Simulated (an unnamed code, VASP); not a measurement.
# Al37N36 (start site: Al_i (6-fold void)) in two plane-wave programs, part 2 of 2

Wanted: the spread between two codes on one cell, functional and k mesh. Of the first pair: The structure shown is the start of the unnamed-code relaxation below; VASP solves that cell, so the two are compared at the walk's first step.

VASP 6.6.1 and the unnamed code.

So far. Step 3 (VASP: single point, r2SCAN, start cell, pair 1): The run ends at a pressure of 5.18 GPa, with forces up to 18 eV/Å.

### 4. Differences

Known differences besides the potentials themselves: VASP keeps PBE cores, the unnamed code makes them for the functional; fixed occupations in the unnamed code, narrow Gaussian smearing in VASP; the cutoff is 500 eV in the unnamed code and 580 eV in VASP (PREC = Accurate, projectors in real space). Total energies have different zeros and are not compared.

Forces on 8 of the 73 atoms, those with the largest forces and the largest differences (eV/Å; atoms numbered as in POSCAR):

| atom | unnamed code x, y, z | VASP x, y, z |
| --- | --- | --- |
| Al17 | -2.679, -1.368, -0.084 | -2.671, -1.350, -0.088 |
| Al21 | -2.507, -0.703, -0.397 | -2.492, -0.700, -0.401 |
| Al32 | 3.370, -10.492, -9.036 | 3.341, -10.450, -9.020 |
| Al33 | 8.814, 5.639, 14.126 | 8.808, 5.626, 14.092 |
| Al36 | -7.603, 8.909, -7.772 | -7.591, 8.917, -7.748 |
| Al37 | -8.640, -2.479, 0.693 | -8.722, -2.512, 0.639 |
| N67 | 1.374, 0.636, 1.831 | 1.437, 0.585, 1.900 |
| N72 | 2.107, 0.281, -0.564 | 2.147, 0.294, -0.627 |

The forces differ by 15 meV/Å r.m.s., which is 0.7 % of the r.m.s. force of 2.070 eV/Å (both taken over all components). The cell carries a charge of +1 e against a uniform background, so its pressure also hangs on how the neutralising background is counted, and in a defect's cell a gap may be the spacing between its levels.

### 5. The unnamed code: relaxation, r2SCAN

This run makes the geometry at which the two programs are then compared.

The structure compared here is the end of the unnamed-code relaxation.

This is the run of step 2 again, met here at its other cell.

### 6. VASP: single point, r2SCAN, relaxed atoms in a fixed cell, pair 2

The same cell, functional and mesh now go to VASP, with its own data sets.

INCAR

```
SYSTEM = Al37N36
PREC = Accurate
ENCUT = 580
EDIFF = 1E-06
NELM = 120
ISMEAR = 0
SIGMA = 0.01
LREAL = Auto
ALGO = Normal
METAGGA = R2SCAN
LASPH = .TRUE.
NELECT = 290
NBANDS = 200
LORBIT = 11
LWAVE = .FALSE.
LCHARG = .FALSE.
ISIF = 2
ISYM = 0
GGA_COMPAT = .FALSE.
EFERMI = MIDGAP
LMIXTAU = .TRUE.
NCORE = 2
```

POSCAR

```
Al37N36
1.0
    9.3200881837      0.0000000878      0.0000000000
   -4.6600441837      8.0714330978      0.0000000000
    0.0000000000      0.0000000000      9.9571207000
Al N
37 36
Direct
    0.2245134644      0.1138212896      0.2479115130
    0.1141081087      0.2247169374      0.5002255543
    0.2252543370      0.1131718701      0.7506698269
    0.1080408344      0.2176989083      0.9981840688
    0.2231554883      0.4453813082      0.2472204415
    0.1129716439      0.5573280761      0.4979922250
    0.2207224278      0.4431966113      0.7495625187
    0.1122010037      0.5557519719      0.9981030609
    0.2241884640      0.7795107410      0.2459584571
    0.1237456548      0.8953092304      0.5033141465
    0.2239353308      0.7792380911      0.7524259755
    0.1129505438      0.8897662650      0.9952570715
    0.5580286907      0.1137596449      0.2477342721
    0.4450563439      0.2213767347      0.5012059488
    0.5565870009      0.1131465916      0.7506818517
    0.4457083538      0.2230054776      0.9971525977
    0.5503341876      0.4322562875      0.2592928590
    0.4404211264      0.5508246417      0.5026139579
    0.5554841940      0.4422726040      0.7453201091
    0.4470497051      0.5608048370      0.9805717450
    0.5427050425      0.7891975495      0.2777609912
    0.4402726386      0.8953775032      0.5031598823
    0.5468263908      0.7771363133      0.7293745837
    0.4453585973      0.8897022600      0.9952458782
    0.8907040819      0.1127518519      0.2554324078
    0.7791743502      0.2247823086      0.5002211760
    0.8912958855      0.1138549242      0.7444471388
    0.7781831138      0.2176177707      0.9981572441
    0.8907746671      0.4454548107      0.2470141510
    0.7790887694      0.5508707868      0.5026684777
    0.8911604076      0.4432348273      0.7496437156
    0.7823265389      0.5605684109      0.9805039805
    0.9156558620      0.7896788481      0.2778507713
    0.7804104229      0.8920319657      0.4950876547
    0.8989878505      0.7772169375      0.7297331273
    0.7681882701      0.8686929588      0.9407892738
    0.6848104365      0.7006039070      0.1337919895
    0.2246792576      0.1138641375      0.4378087273
    0.1114703355      0.2222655607      0.1896834539
    0.2240647767      0.1123937324      0.9407851702
    0.1136347236      0.2226760244      0.6897013378
    0.2234420665      0.4456945638      0.4370780739
    0.1130615925      0.5570708721      0.1887440153
    0.2199158141      0.4414130725      0.9403783292
    0.1130366954      0.5570434314      0.6890626450
    0.2235962253      0.7789633852      0.4355682601
    0.1144179339      0.8918949961      0.1891239095
    0.2230021123      0.7779167215      0.9424294946
    0.1233914721      0.8955253102      0.6873044486
    0.5574805214      0.1140123215      0.4375563677
    0.4459327524      0.2228083066      0.1885218620
    0.5564028789      0.1124098868      0.9408477211
    0.4456121708      0.2219722268      0.6889617883
    0.5565455735      0.4448345560      0.4436199330
    0.4580989052      0.5672970184      0.1939048814
    0.5542340632      0.4403941044      0.9338773970
    0.4412083798      0.5496762607      0.6890651013
    0.5477167819      0.7773361807      0.4599998013
    0.4467113345      0.8916448851      0.1890894219
    0.5368661725      0.7775069629      0.9138678892
    0.4412039098      0.8955673612      0.6871528544
    0.8929276533      0.1178945145      0.4458263537
    0.7800175707      0.2222902831      0.1894270197
    0.8860749674      0.1040684515      0.9366000504
    0.7781961034      0.2227325794      0.6897543250
    0.8904729182      0.4457096396      0.4368468180
    0.7783116862      0.5674829854      0.1932142839
    0.8895843592      0.4413249427      0.9405487699
    0.7776343083      0.5497252190      0.6891215105
    0.8979037231      0.7773821016      0.4599687815
    0.7745032969      0.8795914167      0.2470497406
    0.9085704696      0.7777630242      0.9143349165
    0.7786152118      0.8880270122      0.6915309759
```

KPOINTS

```
Points of the shifted mesh
1
Reciprocal
 0.2500000000  0.2500000000  0.2500000000 1
```

The projector-augmented-wave data sets are Al and N (PBE family, release 64).

Launch:

```
$ mpirun -np 8 vasp_std
```

Numbers of over 12 decimals in the logs are rounded to 6 here.

Output:

```text
[banner, memory and clock lines left out]
running    8 mpi-ranks, on    1 nodes
[...]
[... a notice as in an earlier step ...]

 LDA part: xc-table for (None), standard interpolation
 POSCAR, INCAR and KPOINTS ok, starting setup
[...]
entering main loop
       N       E                     dE             d eps       ncg     rms          rms(c)
DAV:   1     0.115233280020E+04    0.11523E+04   -0.14900E+05   400   0.149E+03
DAV:   2    -0.710755794482E+03   -0.18631E+04   -0.17834E+04   504   0.299E+02
DAV:   3    -0.853513874822E+03   -0.14276E+03   -0.14167E+03   488   0.895E+01
DAV:   4    -0.855675932552E+03   -0.21621E+01   -0.21557E+01   472   0.116E+01
DAV:   5    -0.855717954160E+03   -0.42022E-01   -0.41984E-01   488   0.152E+00BRMIX: very serious problems
 the old and the new charge density differ
 old charge density:   291.00000 new  290.00000
    0.537E+01
DAV:   6    -0.727108338457E+03    0.12861E+03   -0.28753E+02   464   0.328E+01    0.241E+01
DAV:   7    -0.700935269301E+03    0.26173E+02   -0.14502E+01   456   0.104E+01    0.136E+01
DAV:   8    -0.726812700087E+03   -0.25877E+02   -0.97719E+00   424   0.981E+00    0.778E+00
DAV:   9    -0.692957380146E+03    0.33855E+02   -0.93268E+00   416   0.829E+00    0.204E+00
[...]
DAV:  21    -0.700401794228E+03    0.40427E-04   -0.17869E-05   424   0.165E-02    0.298E-02
DAV:  22    -0.700401866387E+03   -0.72158E-04   -0.33130E-05   424   0.246E-02    0.190E-02
DAV:  23    -0.700401866567E+03   -0.18079E-06   -0.31495E-06   360   0.540E-03
   1 F= -.70040187E+03 E0= -.70040187E+03  d E =0.000000E+00
```

From OUTCAR (step 6):

```text
  FREE ENERGIE OF THE ION-ELECTRON SYSTEM (eV)
  ---------------------------------------------------
  free  energy   TOTEN  =      -700.4018665674 eV

  energy  without entropy=     -700.4018665674  energy(sigma->0) =     -700.40186657
```

The run ends at a pressure of 2.22 GPa, with forces up to 0.034 eV/Å.

### 7. Comparison

Both answers:

| quantity | unnamed code | VASP | difference |
| --- | --- | --- | --- |
| gap on the k mesh (eV) | 2.292 | 2.293 | -0.001 |

The largest component of a force difference here is 25 meV/Å. A gap on the mesh is an upper bound, since the band edges may lie between its points. The cell carries a charge of +1 e against a uniform background, so its pressure also hangs on how the neutralising background is counted, and in a defect's cell a gap may be the spacing between its levels.

### 8. Summary of results

| Item | Value |
| --- | --- |
| r.m.s. force difference (single point, r2SCAN, start cell, pair 1) | 0.75 % of the r.m.s. force |
| difference in gap on the k mesh (single point, r2SCAN, relaxed atoms in a fixed cell, pair 2) | -7.3e-4 eV |
| r.m.s. force difference (single point, r2SCAN, relaxed atoms in a fixed cell, pair 2) | 6.4 meV/Å |

**Reading.** The r.m.s. force difference is 6.4 meV/Å (single point, r2SCAN, relaxed atoms in a fixed cell, pair 2), within the 12 meV/Å picked in this series as the mark of a large difference. How closely two codes agree says nothing of how well the functional describes the real material.

[Lines on the potential files, build, host, timing and source positions are cut from VASP's logs without a mark.]

[Logs are printed without paths, hosts, clocks, repeated set-up lines and the standing remarks that a program may print on its own settings, such as how far it seeks lower states.]

[Hosts, paths, dates, database ids (printed as entryN), source tags and the programs' standing remarks are cut or masked in the printed files.]

[VASP runs that did not converge can be left out without a line of their own.]
